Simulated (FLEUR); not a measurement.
# PbI2 (P-3m1) in FLEUR: further runs

The runs below take PbI2 through equation of state, with PBE.

All numbers are computed with FLEUR MaX-R8.1 (later development tree); they aren't measurements. Logs are shortened: lines on timing, memory, paths and dates and some standing lists are left out, and cuts for length are marked.

### Step 1. The crystal as given

The structure is trigonal, space group P-3m1 (No. 164). The conventional cell has a = 4.555 Å, b = 4.555 Å, c = 6.977 Å, α = 90.00°, β = 90.00°, γ = 120.00°. Around Pb (site symmetry -3m) lie 6 I at 3.21 Å. I (site symmetry 3m) has 3 Pb at 3.21 Å as nearest neighbours.

### Step 2. Equation of state, PBE, 39.28 Å³/atom (volume scaled by 0.94)

inp.xml reads:

```xml
<?xml version="1.0" encoding="UTF-8" standalone="no"?>
<fleurInput fleurInputVersion="0.39">
   <comment>
      PbI2                                                                                                
   </comment>
   <calculationSetup>
      <cutoffs Kmax="4.1" Gmax="12.7" GmaxXC="12.7" numbands="0"/>
      <scfLoop itmax="60" minDistance="0.00001" maxIterBroyd="15" imix="Anderson" alpha="0.05" precondParam="0.0" spinf="2.0" sdNocoIR="T"/>
      <coreElectrons ctail="T" frcor="F" kcrel="0" coretail_lmax="0"/>
      <xcFunctional name="pbe" relativisticCorrections="F"/>
      <magnetism jspins="1"/>
      <soc l_soc="F" theta="0.0" phi="0.0" spav="F"/>
      <expertModes spex="0" secvar="F"/>
      <geometryOptimization l_f="F" forcealpha="1.0" forcemix="BFGS" epsdisp="0.0005" epsforce="0.0002"/>
      <ldaU l_linMix="F" mixParam="0.05" spinf="1.0"/>
   </calculationSetup>
   <cell>
      <bzIntegration valenceElectrons="66.0" mode="hist" fermiSmearingEnergy="0.00183747">
         <kPointListSelection listName="default-1"/>
         <!-- k-points included here -->
         <xi:include xmlns:xi="http://www.w3.org/2001/XInclude" href="kpts.xml"> </xi:include>
      </bzIntegration>
      <!-- symmetry operations included here -->
      <xi:include xmlns:xi="http://www.w3.org/2001/XInclude" href="sym.xml"> </xi:include>
      <bulkLattice scale="0.9795861087">
         <bravaisMatrix>
            <row-1>    8.6077024975529994     0.0000000000000000     0.0000000000000000</row-1>
            <row-2>   -4.3038512487764997     7.4544890310276255     0.0000000000000000</row-2>
            <row-3>    0.0000000000000000     0.0000000000000000    13.1846191713341998</row-3>
         </bravaisMatrix>
      </bulkLattice>
   </cell>
   <atomSpecies>
      <species name="Lead (Pb)" element="Pb" atomicNumber="82">
[... 18 lines left out ...]
         <electronConfig flipSpins="F">
            <coreConfig>(1s1/2) (2s1/2) (2p1/2) (2p3/2) (3s1/2) (3p1/2) (3p3/2) (4s1/2) (3d3/2) (3d5/2)</coreConfig>
            <valenceConfig>(4p1/2) (4p3/2) (5s1/2) (4d3/2) (4d5/2) (5p1/2) (5p3/2)</valenceConfig>
            <stateOccupation state="(5p1/2)" spinUp="0.833333" spinDown="0.833333"/>
            <stateOccupation state="(5p3/2)" spinUp="1.666667" spinDown="1.666667"/>
         </electronConfig>
         <energyParameters s="5" p="5" d="5" f="4"/>
         <lo type="SCLO" l="1" n="4" eDeriv="0"/>
         <lo type="SCLO" l="1" n="4" eDeriv="1"/>
         <lo type="SCLO" l="2" n="4" eDeriv="0"/>
         <lo type="SCLO" l="2" n="4" eDeriv="1"/>
         <lo type="SCLO" l="0" n="5" eDeriv="2"/>
         <lo type="SCLO" l="3" n="4" eDeriv="2"/>
      </species>
   </atomSpecies>
   <atomGroups>
      <atomGroup species="Lead (Pb)">
         <relPos label="                   1">.0000000000 .0000000000 .0000000000</relPos>
         <force calculate="T" relaxXYZ="TTT"/>
      </atomGroup>
      <atomGroup species="Iodine (I)">
         <relPos label="                   2">-1.000/3.000 1.000/3.000 -.2650000000</relPos>
         <relPos label="                   3">1.000/3.000 -1.000/3.000 .2650000000</relPos>
         <force calculate="T" relaxXYZ="TTT"/>
      </atomGroup>
   </atomGroups>
   <output dos="F" band="F" slice="F">
      <checks vchk="F" cdinf="F"/>
      <bandDOS minEnergy="-.5*Htr" maxEnergy="0.5*Htr" sigma="0.015" storeEVData="T"/>
      <vacuumDOS vacdos="F" integ="F" star="F" nstars="0" locx1="0.0" locy1="0.0" locx2="0.0" locy2="0.0" nstm="0" tworkf="0.0"/>
      <unfoldingBand unfoldBand="F" supercellX="1" supercellY="1" supercellZ="1"/>
      <plotting iplot="0" polar="F">
         <plot TwoD="T" vec1="  1.0  0.0  0.0" vec2="  0.0  1.0  0.0" vec3="  0.0  0.0  1.0" zero="  0.0  0.0  0.0" file="plot"/>
      </plotting>
      <chargeDensitySlicing numkpt="0" minEigenval="0.0" maxEigenval="0.0" nnne="0" pallst="F"/>
      <specialOutput eonly="F"/>
      <moessbauerParams electricFieldGradient="T" isomerShift="T" coreHyperfine="T" valenceHyperfine="T"/>
      <magneticCircularDichroism mcd="F" energyLo="-10.0" energyUp="0.0"/>
   </output>
  <!-- We include the file relax.xml here to enable relaxations (see documentation) -->
  <xi:include xmlns:xi="http://www.w3.org/2001/XInclude" href="relax.xml"> <xi:fallback/> </xi:include>
</fleurInput>
```

Potentials or basis: all-electron, FLAPW.

Started as:

```
$ inpgen -f crystal.txt -profile fastHighL
$ # inp.xml edited to the form shown
$ fleur_MPI
```

Log:

```text
Welcome to FLEUR        (www.flapw.de)
      MaX-Release 8.1          (www.max-centre.eu)

 ========== k-point set info ==========
 Selected k-point list: default-1
 k-point list type: mesh
 7 x 7 x 4
 Number of k points: 28

 ------------Calculation Setup---------------------------
 Number of MPI-tasks      :            1
 Number of PE/node        :            1
 Number of OMP-threads    :            1
 Most efficient MPI parallelization for:
           1           2           4           7          14          28
 Additional eigenvalue parallelization possible
 Number of basis functions:         1079
 Approximate size of matrices (H+S) per k-point:         0.017 GB
 --------------------------------------------------------
 Iteration:     1   Distance:       6.87626649 me/bohr^3
 Iteration:     2   Distance:       6.45609125 me/bohr^3
 Iteration:     3   Distance:       2.57947304 me/bohr^3
 Iteration:     4   Distance:       0.93344570 me/bohr^3
 Iteration:     5   Distance:       0.69767180 me/bohr^3
 Iteration:     6   Distance:       0.25770790 me/bohr^3
 Iteration:     7   Distance:       0.08487465 me/bohr^3
 Iteration:     8   Distance:       0.04872911 me/bohr^3
 Iteration:     9   Distance:       0.01334655 me/bohr^3
 Iteration:    10   Distance:       0.00474120 me/bohr^3
 Iteration:    11   Distance:       0.00184165 me/bohr^3
 Iteration:    12   Distance:       0.00036791 me/bohr^3
 Iteration:    13   Distance:       0.00029234 me/bohr^3
 Iteration:    14   Distance:       0.00004914 me/bohr^3
 Iteration:    15   Distance:       0.00000947 me/bohr^3

 ********************************************************************
 Run finished successfully
 Stop message:
   all done
 ********************************************************************
```

out.xml (last iteration):

```text
<iteration numberForCurrentRun="   15" overallNumber="   15">
         <energyParameters units="Htr">
            <atomicEP atomType="1" spin="1" branch="6s" branchLowest="-4.96" branchHighest="0.48" value="-0.1488114552"/>
            <atomicEP atomType="1" spin="1" branch="6p" branchLowest="-2.81" branchHighest="1.31" value="0.1343439333"/>
            <atomicEP atomType="1" spin="1" branch="5d" branchLowest="-14.41" branchHighest="-0.39" value="-0.4157661955"/>
            <atomicEP atomType="1" spin="1" branch="5f" branchLowest="-4.55" branchHighest="1.77" value="0.4739211076"/>
            <loAtomicEP atomType="1" spin="1" branch="5p" branchLowest="-23.34" branchHighest="-2.81" value="-2.8836559154"/>
            <loAtomicEP atomType="1" spin="1" branch="5p" branchLowest="-23.34" branchHighest="-2.81" value="-2.8836559154"/>
            <loAtomicEP atomType="1" spin="1" branch="6s" branchLowest="-4.96" branchHighest="0.48" value="-0.1488114552"/>
            <loAtomicEP atomType="1" spin="1" branch="5d" branchLowest="-14.41" branchHighest="-0.39" value="-0.4472673988"/>
            <loAtomicEP atomType="1" spin="1" branch="5f" branchLowest="-4.55" branchHighest="1.77" value="0.4739083353"/>
            <atomicEP atomType="2" spin="1" branch="5s" branchLowest="-6.26" branchHighest="0.16" value="-0.3063367860"/>
            <atomicEP atomType="2" spin="1" branch="5p" branchLowest="-4.32" branchHighest="0.82" value="0.0343658200"/>
            <atomicEP atomType="2" spin="1" branch="5d" branchLowest="-1.47" branchHighest="1.97" value="0.3029937145"/>
            <atomicEP atomType="2" spin="1" branch="4f" branchLowest="-9.99" branchHighest="1.38" value="0.4650773615"/>
            <loAtomicEP atomType="2" spin="1" branch="4p" branchLowest="-31.18" branchHighest="-4.32" value="-4.3291294000"/>
            <loAtomicEP atomType="2" spin="1" branch="4p" branchLowest="-31.18" branchHighest="-4.32" value="-4.3291294000"/>
            <loAtomicEP atomType="2" spin="1" branch="4d" branchLowest="-21.88" branchHighest="-1.47" value="-1.4753163415"/>
            <loAtomicEP atomType="2" spin="1" branch="4d" branchLowest="-21.88" branchHighest="-1.47" value="-1.4753163415"/>
            <loAtomicEP atomType="2" spin="1" branch="5s" branchLowest="-6.26" branchHighest="0.16" value="-0.3063367860"/>
            <loAtomicEP atomType="2" spin="1" branch="4f" branchLowest="-9.99" branchHighest="1.38" value="0.4650763003"/>
         </energyParameters>
         <eigenvalues>
            <eigenvaluesAt spin="1" ikpt="1" k_x="0.00000000" k_y="0.00000000" k_z="0.00000000">
                      -4.3157486327       -4.3157485694       -4.3156716700       -4.3156716700       -4.3156716591
                      -4.3156716591       -2.8187863156       -2.8186814983       -2.8186814983       -1.4790389608
                      -1.4790389608       -1.4790180968       -1.4790180968       -1.4789711470       -1.4789667799
                      -1.4789151198       -1.4789151198       -1.4789150576       -1.4789150576       -0.4517963852
                      -0.4517963852       -0.4509441528       -0.4505636491       -0.4505636491       -0.3215025868
                      -0.2888768685       -0.1154211442        0.0964965846        0.0979753015        0.0979753015
                       0.1018792330        0.1018792330        0.1114777912        0.2300341231        0.2658247498
                       0.2658247498        0.3815416479        0.4156617427        0.4295162014        0.4311963733
                       0.4311963733        0.4613324755        0.4613324756        0.4728026752        0.4728026752
                       0.5274056385        0.5311831712        0.6699890426        0.6896012765        0.6896012765
                       0.7214052274
            </eigenvaluesAt>
            <eigenvaluesAt spin="1" ikpt="2" k_x="0.00000000" k_y="0.00000000" k_z="0.25000000">
                      -4.3157485823       -4.3157485408       -4.3156716701       -4.3156716701       -4.3156716341
[... 5 lines left out ...]
[... 9 lines left out ...]
            <state n="4" l="3" j="3.5" energy="-4.4728832799" weight="4.0000000000"/>
            <state n="5" l="0" j="0.5" energy="-4.9602597329" weight="1.0000000000"/>
         </coreStates>
         <coreStates atomType="     2" atomicNumber=" 53" spin="1" kinEnergy="   7215.9277418886" eigValSum="  -4296.0864192442" lostElectrons=" 0.000009">
            <state n="1" l="0" j="0.5" energy="-1210.9524351887" weight="1.0000000000"/>
            <state n="2" l="0" j="0.5" energy="-186.7306087495" weight="1.0000000000"/>
            <state n="2" l="1" j="0.5" energy="-175.1720044875" weight="1.0000000000"/>
            <state n="2" l="1" j="1.5" energy="-164.1929257068" weight="2.0000000000"/>
            <state n="3" l="0" j="0.5" energy="-37.3996851475" weight="1.0000000000"/>
            <state n="3" l="1" j="0.5" energy="-32.6220172969" weight="1.0000000000"/>
            <state n="3" l="1" j="1.5" energy="-30.5557598547" weight="2.0000000000"/>
            <state n="4" l="0" j="0.5" energy="-6.2643348874" weight="1.0000000000"/>
            <state n="3" l="2" j="1.5" energy="-22.1416495279" weight="2.0000000000"/>
            <state n="3" l="2" j="2.5" energy="-21.7071512285" weight="3.0000000000"/>
         </coreStates>
         <allElectronCharges>
            <spinDependentCharge spin="1" total="188.0000000" interstitial="6.2825958" mtSpheres="181.7174042"/>
            <totalCharge value="187.9999999943"/>
         </allElectronCharges>
         <moessbauerParams unitsHFF="kG" unitsIS="e/bohr^3" unitsEFG="Htr/bohr^2">
            <coreIsomerShift atomType="1" isTotal="2990758.28752">
               <shell n="1" l="0" isomerShift="2456519.24564"/>
               <shell n="2" l="0" isomerShift="379129.88479"/>
               <shell n="2" l="1" isomerShift="30103.48329"/>
               <shell n="3" l="0" isomerShift="87671.83914"/>
               <shell n="3" l="1" isomerShift="7816.60835"/>
               <shell n="4" l="0" isomerShift="22673.55387"/>
               <shell n="3" l="2" isomerShift="0.00328"/>
               <shell n="4" l="1" isomerShift="1997.27608"/>
               <shell n="4" l="2" isomerShift="0.00091"/>
               <shell n="4" l="3" isomerShift="0.00000"/>
               <shell n="5" l="0" isomerShift="4846.39216"/>
            </coreIsomerShift>
            <coreIsomerShift atomType="2" isTotal="254047.94892">
               <shell n="1" l="0" isomerShift="220328.32695"/>
               <shell n="2" l="0" isomerShift="26438.85579"/>
               <shell n="2" l="1" isomerShift="727.66552"/>
               <shell n="3" l="0" isomerShift="5268.35303"/>
               <shell n="3" l="1" isomerShift="157.54968"/>
               <shell n="4" l="0" isomerShift="1127.19793"/>
               <shell n="3" l="2" isomerShift="0.00003"/>
            </coreIsomerShift>
            <isomerShift atomType="1" nucleusRadius="0.0001398" averageDensity="2991369.94732"/>
            <isomerShift atomType="2" nucleusRadius="0.0001187" averageDensity="254194.15567"/>
            <electricFieldGradient atomType="1" VXX="-0.10808" VYY="-0.10808" VZZ="0.21616" asymParam="0.00000">
            </electricFieldGradient>
            <electricFieldGradient atomType="2" VXX="-0.02442" VYY="-0.02442" VZZ="0.04884" asymParam="0.00000">
            </electricFieldGradient>
         </moessbauerParams>
         <totalEnergy                                    value="   -35166.3193901378" units="Htr">
            <sumOfEigenvalues                            value="   -21624.1317977999">
               <coreElectrons value="-21520.8408050832"/>
               <valenceElectrons value="-103.2909927166"/>
            </sumOfEigenvalues>
            <densityCoulombPotentialIntegral value="-60094.0422934079"/>
            <densityEffectivePotentialIntegral value="-61079.2254942205"/>
            <chargeDenXCDenIntegral value="-753.6520905123"/>
            <FockExchangeEnergyValence value="0.0000000000"/>
            <FockExchangeEnergyCore value="0.0000000000"/>
            <atomTypeDependentContributions atomType="1">
               <electronNucleiInteractionDifferentMTs value="26464.7320551579"/>
               <MadelungTerm value="-36.8174190196"/>
            </atomTypeDependentContributions>
            <atomTypeDependentContributions atomType="2">
               <electronNucleiInteractionDifferentMTs value="17266.9348948814"/>
               <MadelungTerm value="-52.2554802832"/>
            </atomTypeDependentContributions>
            <tkbTimesEntropy value="0.0000000000"/>
            <freeEnergy value="-35166.3193901378"/>
            <extrapolationTo0K value="-35166.3193901378"/>
         </totalEnergy>
         <densityConvergence units="me/bohr^3">
            <chargeDensity spin="1" distance="0.0000094726"/>
         </densityConvergence>
      </iteration>
```

Run time: 2.6 min. Hardware: 1 thread of Arm Neoverse V2, shared host; peak memory 0.12 GiB.

What came out:

* Free energy: -956924.2998 eV
* Band gap on the k mesh: 2.15 eV, direct
* Valence electrons inside the program's atomic spheres: Pb 17.94; I 20.89 (radii Pb 2.66, I 2.58 bohr)

Caveat: spin-orbit coupling is left out, which as a rule narrows the gap of such compounds by several tenths of an eV; an odd mesh through Γ misses points on the zone boundary, where band edges often lie; this functional lacks dispersion, which binds the layers, so the pressure and a relaxed spacing across them are unreliable.

### Step 3. Equation of state, PBE, 40.12 Å³/atom (volume scaled by 0.96)

Changes to inp.xml since step 2:

```diff
@@ -24,3 +24,3 @@
       <xi:include xmlns:xi="http://www.w3.org/2001/XInclude" href="sym.xml"> </xi:include>
-      <bulkLattice scale="0.9795861087">
+      <bulkLattice scale="0.9864848297">
          <bravaisMatrix>
```

Potentials or basis: all-electron, FLAPW.

Started as:

```
$ inpgen -f crystal.txt -profile fastHighL
$ # inp.xml edited to the form shown
$ fleur_MPI
```

Run time: 3.1 min. Hardware: 1 thread of Arm Neoverse V2, shared host; peak memory 0.12 GiB.

It converged, with:

```
Free energy                                           : -956924.3569 eV
Band gap on the k mesh                                : 2.18 eV, direct
Valence electrons inside the program's atomic spheres : Pb 17.92; I 20.88 (radii Pb 2.66, I 2.58 bohr)
```

Caveat: spin-orbit coupling is left out, which as a rule narrows the gap of such compounds by several tenths of an eV; an odd mesh through Γ misses points on the zone boundary, where band edges often lie; this functional lacks dispersion, which binds the layers, so the pressure and a relaxed spacing across them are unreliable.

(Part 1 of 2 ends here.)
